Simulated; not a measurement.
# BaH2 (P6_3/mmc): a series of runs

Aim: see how the results for BaH2 move with the level of theory and the settings. Levels: PBE+D3(BJ), PBE+D4, PBEsol+D3(BJ). Tasks: relaxation of cell and atoms.

Everything below comes from runs of the program. Logs are shortened: lines on timing, memory, paths and dates and some standing lists are left out, and cuts for length are marked.

## Step 1: Starting point

It takes space group P6_3/mmc (No. 194, hexagonal). The conventional cell has a = 4.462 Å, b = 4.462 Å, c = 6.055 Å, α = 90.00°, β = 90.00°, γ = 120.00°. Around Ba (site symmetry -6m2) lie 3 H at 2.58 Å. Around H (site symmetry -3m) lie 6 Ba at 2.99 Å and 8 H at 2.99 to 3.03 Å. Around H (site symmetry -6m2) lie 3 Ba at 2.58 Å.

The cell comes from a database or a generator and needn't be the stable form of this composition.

## Step 2: Relaxation of cell and atoms, PBE+D3(BJ)

File input.yaml:

```yaml
crystal:
  lattice:
    - [4.4620250523, 0.0, 0.0]
    - [-2.2310125262, 3.8642270477, 0.0]
    - [0.0, 0.0, 6.05529259]
  atoms:
    - { symbol: Ba, position: [0.3333333333, 0.6666666667, 0.25] }
    - { symbol: Ba, position: [0.6666666667, 0.3333333333, 0.75] }
    - { symbol: H, position: [0.0, 0.0, 0.0] }
    - { symbol: H, position: [0.0, 0.0, 0.5] }
    - { symbol: H, position: [0.6666666667, 0.3333333333, 0.25] }
    - { symbol: H, position: [0.3333333333, 0.6666666667, 0.75] }
hamiltonian:
  xc: pbe
  pseudopotentials: { kind: paw }
  dispersion: d3bj
kpoints:
  mp_grid: { grid: [7, 7, 5] }
scf:
  occupations: { method: fermi_dirac, width: 0.05 }
output:
  forces: true
  stress: true
relax:
  f_tol: 0.01
  max_steps: 40
  cell: { stress_tol: 0.05 }
```

Potentials or basis: built-in PAW.

The run is started by

```
> dft run input.yaml --threads 2 --pin off --max-ram 5632MiB --backend cpu --events-out ev --progress --plain --runs-dir out
```

What it wrote:

```text
Warning: RAYON_NUM_THREADS=2 ignored (pool sized by the plan → 2); use --threads N
Engine: dft, x86_64-unknown-linux-gnu
Pseudopotentials: kind: paw
Pseudopotential: Ba, paw, valence charge 10, recommended cutoff 420 eV (normal), Ba.paw
Pseudopotential: H, paw, valence charge 1, recommended cutoff 420 eV (normal), H.paw
Functional definition: PBE
  parameter kappa = 0.804
  parameter beta = 0.06672455060314922
  exchange = pbe_x(kappa = kappa, mu = beta*pi^2/3)
  correlation = pbe_c(beta = beta)
Crystal: 6 atoms, lattice volume = 104.407 Å³
Basis set: ecut = 420 eV, 2055 PW (Γ), exchange–correlation on 60×60×90 points (8 copies of the dense FFT grid, shifted against one another)
Bands: 18, of which v1, the nominal top of the filled ones, is band 12 counted from 1 (11 counted from 0)
Symmetry: 24 space group operations
Space group: P63/mmc (ITA 194), of the structure as read, at distance tolerance 4.7e-5 Å
k-points: 24 of 245
Non-local potential: Ba, projectors of the file, l = 0: 3, l = 1: 2, l = 2: 2, l = 3: 2
Non-local potential: H, projectors of the file, l = 0: 2, l = 1: 1
PAW form: soft (Blöchl's): semilocal exchange-correlation on the pseudo side does not see the compensation charge
PAW one-centre angular grid: Ba, 194 points (default); XC on 64 Gauss nodes
PAW one-centre angular grid: H, 110 points (default); XC on 64 Gauss nodes
Initial density: superposition of atomic densities (neutral atoms: chi_scale 0, normalization atom), corrected by the library's trained network
Initial wavefunctions: pseudopotential atomic-orbital guess
Functional: x = pbe(κ = 0.804, μ = 0.2195149727645171), c = pbe(β = 0.06672455060314922)
SCF iter   1: F=—  HF=-11966.322188 eV  |F-HF|=—  |Δ(HF+E_count)|=         —  Δρ=1.33e-3  dr2=1.71e-3  ethr=1.77e-3  ⟨swp⟩=7.5  Hψ=2786  notcnv=0
preconditioner: auto → Resta (q_TF=auto, 2.135 Å⁻¹)  ε∞=2.8  [insulator: Δε(μ)=2.009 eV  Ē_g=12.029 eV  σ=0.050 eV  W_gap=1.00  n_scr=22 (ndim 8)  ℏωp=16.3 eV  f_vac=0.000  D(μ)=0.00/eV (n_scr^D=0)  ε∞_Penn≈2.8]
SCF iter   2: F=—  HF=-11966.323577 eV  |F-HF|=—  |Δ(HF+E_count)|=   1.39e-3  Δρ=7.21e-4  dr2=4.47e-4  ethr=7.11e-6  ⟨swp⟩=2.2  Hψ=909  notcnv=0  defer=3
SCF iter   3: F=—  HF=-11966.324275 eV  |F-HF|=—  |Δ(HF+E_count)|=   6.98e-4  Δρ=1.66e-4  dr2=3.07e-5  ethr=1.86e-6  ⟨swp⟩=2.0  Hψ=636  notcnv=0  defer=3
SCF iter   4: F=—  HF=-11966.324295 eV  |F-HF|=—  |Δ(HF+E_count)|=   2.05e-5  Δρ=4.55e-5  dr2=3.08e-6  ethr=1.28e-7  ⟨swp⟩=2.8  Hψ=677  notcnv=0  defer=3
SCF iter   5: F=—  HF=-11966.324297 eV  |F-HF|=—  |Δ(HF+E_count)|=   1.62e-6  Δρ=1.04e-5  dr2=1.42e-7  ethr=1.28e-8  ⟨swp⟩=2.7  Hψ=674  notcnv=0  defer=3
SCF iter   6: F=-11966.324297 eV  HF=-11966.324297 eV  |F-HF|=8.89e-10  |Δ(HF+E_count)|=   6.83e-8  Δρ=1.11e-6  dr2=1.70e-9  ethr=4.17e-10  ⟨swp⟩=4.1  Hψ=1393  notcnv=0
SCF 1 converged in 6 iterations: F = -11966.324297 eV  dr2 = 1.70e-9
relax step   1: F+E_penalty+E_count = -11966.32429716 eV  Δ(F+E_penalty+E_count) = +0.000e0 eV  max|allowed force component| = 2.778e-17 eV/Å  Δτ_max = 0.0000 Å  P = -1.777 GPa  Ω = 104.407 Å³  (6 SCF iters, dr2 threshold 1.00e-7 eV, accepted)
Crystal: 6 atoms, lattice volume = 96.237 Å³
Basis set: ecut = 420 eV, 1897 PW (Γ), exchange–correlation on 60×60×90 points (8 copies of the dense FFT grid, shifted against one another)
Initial density: handed on by an earlier stage of this run
Initial wavefunctions: those handed on with the density
iter 1 solved again at ethr=1.10e-4 eV; its pass at ethr=3.10e-3 eV (dr2=2.63e-2 eV) is discarded
SCF iter   1: F=—  HF=-11966.358482 eV  |F-HF|=—  |Δ(HF+E_count)|=         —  Δρ=4.99e-3  dr2=2.66e-2  ethr=1.10e-4  ⟨swp⟩=1.0  Hψ=3117  notcnv=0
preconditioner: auto → Resta (q_TF=auto, 2.165 Å⁻¹)  ε∞=3.0  [insulator: Δε(μ)=2.139 eV  Ē_g=12.108 eV  σ=0.050 eV  W_gap=1.00  n_scr=22 (ndim 8)  ℏωp=16.9 eV  f_vac=0.000  D(μ)=0.00/eV (n_scr^D=0)  ε∞_Penn≈3.0]
SCF iter   2: F=—  HF=-11966.350970 eV  |F-HF|=—  |Δ(HF+E_count)|=   7.51e-3  Δρ=1.94e-3  dr2=4.54e-3  ethr=1.10e-4  ⟨swp⟩=2.0  Hψ=657  notcnv=0
SCF iter   3: F=—  HF=-11966.349806 eV  |F-HF|=—  |Δ(HF+E_count)|=   1.16e-3  Δρ=2.89e-4  dr2=4.78e-5  ethr=1.89e-5  ⟨swp⟩=2.0  Hψ=637  notcnv=0
[... 9 lines left out ...]
SCF iter   2: F=—  HF=-11966.360716 eV  |F-HF|=—  |Δ(HF+E_count)|=   1.10e-3  Δρ=7.81e-4  dr2=7.30e-4  ethr=1.74e-5  ⟨swp⟩=2.0  Hψ=506  notcnv=0
SCF iter   3: F=—  HF=-11966.360572 eV  |F-HF|=—  |Δ(HF+E_count)|=   1.43e-4  Δρ=1.30e-4  dr2=1.14e-5  ethr=3.04e-6  ⟨swp⟩=2.0  Hψ=546  notcnv=0
SCF iter   4: F=—  HF=-11966.360580 eV  |F-HF|=—  |Δ(HF+E_count)|=   7.89e-6  Δρ=1.04e-5  dr2=8.71e-8  ethr=2.50e-9  ⟨swp⟩=5.5  Hψ=1683  notcnv=0
[... 7 lines left out ...]
SCF iter   2: F=—  HF=-11966.361106 eV  |F-HF|=—  |Δ(HF+E_count)|=   6.99e-6  Δρ=9.53e-5  dr2=9.94e-6  ethr=1.45e-7  ⟨swp⟩=1.5  Hψ=483  notcnv=0
SCF iter   3: F=—  HF=-11966.361106 eV  |F-HF|=—  |Δ(HF+E_count)|=   6.82e-7  Δρ=1.54e-5  dr2=2.03e-7  ethr=4.14e-8  ⟨swp⟩=2.9  Hψ=733  notcnv=0
SCF iter   4: F=-11966.361106 eV  HF=-11966.361106 eV  |F-HF|=2.13e-9  |Δ(HF+E_count)|=   1.24e-7  Δρ=1.68e-6  dr2=2.34e-9  ethr=6.51e-10  ⟨swp⟩=4.8  Hψ=1423  notcnv=0
SCF 4 converged in 4 iterations: F = -11966.361106 eV  dr2 = 2.34e-9
relax step   4: F+E_penalty+E_count = -11966.36110641 eV  Δ(F+E_penalty+E_count) = -5.261e-4 eV  max|allowed force component| = 3.927e-17 eV/Å  Δτ_max = 0.0000 Å  P = -0.024 GPa  Ω = 98.507 Å³  energy of the carried Pulay correction = +2.560e-3 eV  (4 SCF iters, dr2 threshold 1.56e-7 eV, accepted)
Crystal: 6 atoms, lattice volume = 98.386 Å³
iter 1 solved again at ethr=2.94e-8 eV; its pass at ethr=3.10e-3 eV (dr2=7.07e-6 eV) is discarded
SCF iter   1: F=—  HF=-11966.361210 eV  |F-HF|=—  |Δ(HF+E_count)|=         —  Δρ=7.78e-5  dr2=6.71e-6  ethr=2.94e-8  ⟨swp⟩=3.0  Hψ=3181  notcnv=0
preconditioner: auto → Resta (q_TF=auto, 2.157 Å⁻¹)  ε∞=2.9  [insulator: Δε(μ)=2.094 eV  Ē_g=12.099 eV  σ=0.050 eV  W_gap=1.00  n_scr=22 (ndim 8)  ℏωp=16.7 eV  f_vac=0.000  D(μ)=0.00/eV (n_scr^D=0)  ε∞_Penn≈2.9]
SCF iter   2: F=—  HF=-11966.361205 eV  |F-HF|=—  |Δ(HF+E_count)|=   4.37e-6  Δρ=4.13e-5  dr2=1.89e-6  ethr=2.80e-8  ⟨swp⟩=1.9  Hψ=505  notcnv=0
SCF iter   3: F=—  HF=-11966.361205 eV  |F-HF|=—  |Δ(HF+E_count)|=   1.15e-7  Δρ=6.86e-6  dr2=4.01e-8  ethr=7.86e-9  ⟨swp⟩=2.9  Hψ=756  notcnv=0
SCF iter   4: F=-11966.361206 eV  HF=-11966.361206 eV  |F-HF|=4.38e-10  |Δ(HF+E_count)|=   2.46e-8  Δρ=7.13e-7  dr2=4.19e-10  ethr=6.62e-11  ⟨swp⟩=5.0  Hψ=1442  notcnv=0
SCF 5 converged in 4 iterations: F = -11966.361206 eV  dr2 = 4.19e-10
relax step   5: F+E_penalty+E_count = -11966.36120551 eV  Δ(F+E_penalty+E_count) = -9.910e-5 eV  max|allowed force component| = 3.542e-17 eV/Å  Δτ_max = 0.0000 Å  P = -0.002 GPa  Ω = 98.386 Å³  energy of the carried Pulay correction = +2.615e-3 eV  (4 SCF iters, dr2 threshold 1.59e-8 eV, accepted)
Basis set: ecut = 420 eV, 1921 PW (Γ), exchange–correlation on 60×60×80 points (8 copies of the dense FFT grid, shifted against one another)
Initial wavefunctions: pseudopotential atomic-orbital guess (no wavefunctions were taken with the density)
iter 1 solved again at ethr=2.93e-7 eV; its pass at ethr=3.10e-3 eV (dr2=7.03e-5 eV) is discarded
SCF iter   1: F=—  HF=-11966.358895 eV  |F-HF|=—  |Δ(HF+E_count)|=         —  Δρ=1.15e-4  dr2=1.36e-6  ethr=2.93e-7  ⟨swp⟩=3.2  Hψ=3933  notcnv=0
preconditioner: auto → Resta (q_TF=auto, 2.157 Å⁻¹)  ε∞=2.9  [insulator: Δε(μ)=2.093 eV  Ē_g=12.100 eV  σ=0.050 eV  W_gap=1.00  n_scr=22 (ndim 8)  ℏωp=16.7 eV  f_vac=0.000  D(μ)=0.00/eV (n_scr^D=0)  ε∞_Penn≈2.9]
SCF iter   2: F=—  HF=-11966.358902 eV  |F-HF|=—  |Δ(HF+E_count)|=   6.67e-6  Δρ=5.90e-5  dr2=3.19e-7  ethr=5.65e-9  ⟨swp⟩=2.0  Hψ=687  notcnv=0
SCF iter   3: F=—  HF=-11966.358906 eV  |F-HF|=—  |Δ(HF+E_count)|=   3.77e-6  Δρ=3.14e-6  dr2=1.28e-9  ethr=1.33e-9  ⟨swp⟩=2.7  Hψ=639  notcnv=0
SCF iter   4: F=-11966.358906 eV  HF=-11966.358906 eV  |F-HF|=6.55e-11  |Δ(HF+E_count)|=   1.28e-8  Δρ=1.63e-7  dr2=1.56e-11  ethr=1.00e-12  ⟨swp⟩=5.1  Hψ=1663  notcnv=0
SCF 6 converged in 4 iterations: F = -11966.358906 eV  dr2 = 1.56e-11
relax step   6: F+E_penalty+E_count = -11966.35890571 eV  Δ(F+E_penalty+E_count) = +2.300e-3 eV  max|allowed force component| = 3.467e-17 eV/Å  Δτ_max = 0.0000 Å  P = -0.018 GPa  Ω = 98.386 Å³  stress off target by 2.58e-2 GPa  SCF on the basis re-selected at this cell (its energy is not comparable with the rows above)  (4 SCF iters)
basis re-selected at this cell: Δ(F+E_penalty+E_count) = +2.300e-3 eV, ΔP = -0.016 GPa vs the last step (what re-selecting the basis moved, of the pressure what is left beyond the Pulay correction that the steps carried, after the strain that the cell walked since its last selection, with what the two solves' SCF thresholds leave and, on support functions, any second-order correction that the steps lacked; it is no measure of the basis error at this ecutwfc). The dense FFT grid was sized anew with the basis: this SCF ran on 30×30×40 points, the steps before it on 30×30×45, so part of this shift can come from that change (see relax.cell in the input reference). This SCF's stress stands 2.58e-2 GPa from its target on what of the cell is left free (relax.cell.stress_tol is 5.00e-2 GPa) and its largest allowed force component is 3.47e-17 eV/Å (relax.f_tol is 1.00e-2 eV/Å): within both
SCF converged after 4 iterations
Free energy (F): -11966.358906 eV
Harris-Foulkes:  -11966.358906 eV  (|F-HF|=6.55e-11)
Internal energy: -11966.358906 eV  (E = F + TS)
E sigma→0 (E₀):  -11966.358906 eV
Fermi energy:    7.604189 eV
--- Per-component energies (eV) ---
  E_band       = -105.747398
  E_kinetic    = 392.039038
  E_local      = -563.384490  (includes V_loc(G=0)·N_el)
  E_nonlocal   = 119.295235
  E_hartree    = 170.156906
  E_xc         = -373.961026
  E_vxc        = -320.156311  (∫ρ·V_xc dr)
  E_paw        = -10453.492400  (= ΣΔE_a)
  E_vpaw       = -73.850025  (= ΣTr[D̂ρ^β])
  E_aug_tail   = -0.004638  (compensation charges beyond the density's cutoff)
  E_ewald      = -1256.127750
  E_disp       = -0.879780  (pairwise vdW)
  E_smearing   = -0.000000  (= −TS)
  E_closure    = -0.000000  (closes the sum)
  Σ components = -11966.358906   (vs F -11966.358906, Δ=0.00e0)
--- Forces (eV/Å), atoms counted from 1 ---
  atom   1  Ba     0.00000000    -0.00000000    -0.00000000
  atom   2  Ba    -0.00000000     0.00000000     0.00000000
  atom   3  H     -0.00000000    -0.00000000    -0.00000000
  atom   4  H     -0.00000000    -0.00000000     0.00000000
  atom   5  H      0.00000000    -0.00000000    -0.00000000
  atom   6  H     -0.00000000     0.00000000     0.00000000
  max |Σ_I F_I| component: 1.40e-17 eV/Å
--- Stress (GPa, compression-positive) ---
       -0.014045      -0.000000       0.000000
       -0.000000      -0.014045       0.000000
        0.000000       0.000000      -0.025792
  P = ⅓ Tr σ = -0.0180 GPa (-0.180 kbar)
--- Relaxed structure (5 steps of the walk, 5 accepted, 1 SCFs on fresh bases) ---
  F+E_penalty+E_count = -11966.35890571 eV   max|allowed force component| = 3.467e-17 eV/Å   (the final SCF, on the basis selected at the relaxed cell)
  cell:  # Å, volume = 98.3855 Å³
    - [4.398494677838154, 2.8456534229577465e-11, 0.0]
    - [-2.1992473389437213, 3.8092081294042632, 0.0]
    - [0.0, 0.0, 5.8720865781585605]
  atoms:
    - { symbol: Ba, position: [0.33333333333333337, 0.6666666666666665, 0.25] }
    - { symbol: Ba, position: [0.6666666666666667, 0.3333333333333333, 0.75] }
    - { symbol: H, position: [-1.5905230803727568e-35, 4.222553766161395e-35, 1.651026551511383e-35] }
    - { symbol: H, position: [1.3470921290537594e-35, -1.592110436427092e-35, 0.5] }
    - { symbol: H, position: [0.6666666666666667, 0.3333333333333333, 0.25] }
    - { symbol: H, position: [0.33333333333333337, 0.6666666666666665, 0.75] }
```

Wall time 6.7 s (2 threads of AMD EPYC 7R13 (Zen 3), shared host); peak memory 0.44 GiB.

Results:

* Free energy: -11966.3589 eV
* Relaxed volume: 16.40 Å³/atom
* Relaxed cell: a = 4.398 Å, b = 4.398 Å, c = 5.872 Å, α = 90.00°, β = 90.00°, γ = 120.00°
* Space group after relaxing (to 0.05 Å): P6_3/mmc (No. 194)
* Energy gained by relaxing: 5.8 meV/atom
* Ionic steps: 6
* Pressure after relaxing: 0.0 GPa
* Band gap on the k mesh: 2.09 eV

Step by step:
```tsv
step	energy change (eV)	largest force (eV/Å)	volume (Å³)
1	0.0000	0.0000	104.41
2	-0.0256	0.0000	96.24
3	-0.0363	0.0000	98.79
4	-0.0368	0.0000	98.51
5	-0.0369	0.0000	98.39
6	-0.0346	0.0000	98.39
```

Final structure:
```
CELL_PARAMETERS angstrom
4.39849 0.00000 0.00000
-2.19925 3.80921 0.00000
0.00000 0.00000 5.87209
ATOMIC_POSITIONS crystal
Ba 0.33333 0.66667 0.25000
Ba 0.66667 0.33333 0.75000
H 0.00000 0.00000 0.00000
H 0.00000 0.00000 0.50000
H 0.66667 0.33333 0.25000
H 0.33333 0.66667 0.75000
```

Caveat: odd divisions of the mesh miss points on the zone boundary, where band edges often lie, so the gap on the mesh can be too wide; the plane-wave basis is chosen anew once the cell has moved, so the energies of steps on either side of that aren't comparable; spin-orbit coupling is left out, which moves the levels of the heavy elements.

## Step 3: Relaxation of cell and atoms, PBE+D4

input.yaml: that of step 2 with these lines changed.

```diff
@@ -15,3 +15,3 @@
   pseudopotentials: { kind: paw }
-  dispersion: d3bj
+  dispersion: d4
 kpoints:
@@ -23,2 +23,6 @@
   stress: true
+  write_density: true
+  write_potential: true
+  elf: true
+  volumetric_format: npy
 relax:
```

Potentials or basis: built-in PAW.

The run is started by

```
> dft run input.yaml --threads 2 --pin off --max-ram 5632MiB --backend cpu --events-out ev --progress --plain --runs-dir out
```

Run time: 8.5 s. Hardware: 2 threads of AMD EPYC 7R13 (Zen 3), shared host; peak memory 0.45 GiB.

Results (log left out):

```
Free energy                            : -11966.5766 eV
Relaxed volume                         : 16.31 Å³/atom
Relaxed cell                           : a = 4.386 Å, b = 4.386 Å, c = 5.874 Å, α = 90.00°, β = 90.00°, γ = 120.00°
Space group after relaxing (to 0.05 Å) : P6_3/mmc (No. 194)
Energy gained by relaxing              : 6.8 meV/atom
Ionic steps                            : 6
Pressure after relaxing                : 0.0 GPa
Band gap on the k mesh                 : 2.09 eV, indirect (least direct gap 2.83 eV)
```

The path:
| step | energy change (eV) | largest force (eV/Å) | volume (Å³) |
| --- | --- | --- | --- |
| 1 | 0.0000 | 0.0000 | 104.41 |
| 2 | -0.0319 | 0.0000 | 95.71 |
| 3 | -0.0425 | 0.0000 | 98.35 |
| 4 | -0.0430 | 0.0000 | 98.00 |
| 5 | -0.0431 | 0.0000 | 97.88 |
| 6 | -0.0406 | 0.0000 | 97.88 |

Final structure:
```yaml
crystal:
  lattice:
    - [4.38639, 0.00000, 0.00000]
    - [-2.19320, 3.79873, 0.00000]
    - [0.00000, 0.00000, 5.87437]
  atoms:
    - { symbol: Ba, position: [0.33333, 0.66667, 0.25000] }
    - { symbol: Ba, position: [0.66667, 0.33333, 0.75000] }
    - { symbol: H, position: [0.00000, 0.00000, 0.00000] }
    - { symbol: H, position: [0.00000, 0.00000, 0.50000] }
    - { symbol: H, position: [0.66667, 0.33333, 0.25000] }
    - { symbol: H, position: [0.33333, 0.66667, 0.75000] }
```

Levels at points of the mesh, in eV from the valence-band top:
| k point | band 9 | band 10 | band 11 | band 12 | band 13 | band 14 | band 15 | band 16 |
| --- | --- | --- | --- | --- | --- | --- | --- | --- |
| (0.00, 0.00, 0.00) | -4.19 | -2.94 | -0.25 | 0.00 | 3.01 | 3.01 | 4.03 | 4.03 |

Caveat: odd divisions of the mesh miss points on the zone boundary, where band edges often lie, so the gap on the mesh can be too wide; the plane-wave basis is chosen anew once the cell has moved, so the energies of steps on either side of that aren't comparable; spin-orbit coupling is left out, which moves the levels of the heavy elements.

## Step 4: Relaxation of cell and atoms, PBEsol+D3(BJ)

input.yaml: that of step 3 with these lines changed.

```diff
@@ -13,5 +13,5 @@
 hamiltonian:
-  xc: pbe
+  xc: pbesol
   pseudopotentials: { kind: paw }
-  dispersion: d4
+  dispersion: d3bj
 kpoints:
@@ -23,6 +23,2 @@
   stress: true
-  write_density: true
-  write_potential: true
-  elf: true
-  volumetric_format: npy
 relax:
```

The run is started by

```
> dft run input.yaml --threads 2 --pin off --max-ram 5632MiB --backend cpu --events-out ev --progress --plain --runs-dir out
```

Wall time 7.2 s (2 threads of AMD EPYC 7R13 (Zen 3), shared host); peak memory 0.43 GiB.

The run converged. Its results:

- Free energy: -11791.9644 eV
- Relaxed volume: 15.32 Å³/atom
- Relaxed cell: a = 4.335 Å, b = 4.335 Å, c = 5.648 Å, α = 90.00°, β = 90.00°, γ = 120.00°
- Space group after relaxing (to 0.05 Å): P6_3/mmc (No. 194)
- Energy gained by relaxing: 27.2 meV/atom
- Ionic steps: 5
- Pressure after relaxing: 0.0 GPa
- Band gap on the k mesh: 2.04 eV

Step by step:
| step | energy change (eV) | largest force (eV/Å) | volume (Å³) |
| --- | --- | --- | --- |
| 1 | 0.0000 | 0.0000 | 104.41 |
| 2 | -0.1411 | 0.0000 | 90.45 |
| 3 | -0.1656 | 0.0000 | 92.45 |
| 4 | -0.1667 | 0.0000 | 91.92 |
| 5 | -0.1631 | 0.0000 | 91.92 |

Final structure:
```
Ba H
1.0
     4.33524    0.00000    0.00000
    -2.16762    3.75443    0.00000
     0.00000    0.00000    5.64757
Ba H
2 4
Direct
  0.33333 0.66667 0.25000
  0.66667 0.33333 0.75000
  0.00000 0.00000 0.00000
  0.00000 0.00000 0.50000
  0.66667 0.33333 0.25000
  0.33333 0.66667 0.75000
```

Caveat: odd divisions of the mesh miss points on the zone boundary, where band edges often lie, so the gap on the mesh can be too wide; the plane-wave basis is chosen anew once the cell has moved, so the energies of steps on either side of that aren't comparable; spin-orbit coupling is left out, which moves the levels of the heavy elements; the PAW data sets come from PBE, with cores solved anew for the run's functional, which leaves a small shift of forces and pressure. A k mesh can miss the band edges.

## Step 5: Overview

```csv
level,gap on the mesh (eV),pressure (GPa),relaxed volume (Å³/atom)
PBE+D3(BJ),2.09,0.0,16.40
PBE+D4,2.09,0.0,16.31
PBEsol+D3(BJ),2.04,0.0,15.32
```

Alike in all rows: task relaxation of cell and atoms; potentials or basis built-in PAW; no spin polarisation; cell relaxed; k mesh 7 × 7 × 5; cutoff (eV) 420; smearing fermi-dirac 0.05 eV.

Caveats: odd divisions of the mesh miss points on the zone boundary, where band edges often lie, so the gap on the mesh can be too wide; the plane-wave basis is chosen anew once the cell has moved, so the energies of steps on either side of that aren't comparable; spin-orbit coupling is left out, which moves the levels of the heavy elements; the PAW data sets come from PBE, with cores solved anew for the run's functional, which leaves a small shift of forces and pressure (some runs).

Absolute energies hang on the potentials; compare differences alone.
